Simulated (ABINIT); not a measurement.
## BiSe: equation of state with PBE

The system is BiSe.

```
CELL_PARAMETERS angstrom
0.00000 2.99500 2.99500
2.99500 0.00000 2.99500
2.99500 2.99500 0.00000
ATOMIC_POSITIONS crystal
Bi 0.00000 0.00000 0.00000
Se 0.50000 0.50000 0.50000
```

Measurements of this composition are mostly on another form, of space group No. 164.

- Program: ABINIT 10.8.3 (patched build)
- Task: equation of state
- Functional: PBE
- Potentials or basis: SPMS NC PBE v1.0
- Cutoff: 925 eV
- k mesh: 6 × 6 × 6
- Occupations: fermi-dirac, width 0.05 eV
- Spin: no spin polarisation

| Item | Value |
| --- | --- |
| Equilibrium volume | 29.31 Å³/atom (rough: see the caveat) |
| Bulk modulus | 56 GPa (rough) |

Energy against volume, from the lowest point:
| volume (Å³/atom) | energy (meV/atom) |
| --- | --- |
| 25.253 | 124.93 |
| 25.791 | 89.24 |
| 26.328 | 60.33 |
| 26.865 | 37.52 |
| 27.403 | 20.23 |
| 27.940 | 7.88 |
| 28.477 | 0.00 |

It took 3.1 min on 1 thread of Arm Neoverse V2, on a shared host, peak memory 0.13 GiB.

Caveat: pressures at fixed basis lie under the slope of the energies; the minimum lies near or beyond the end of the volumes run.
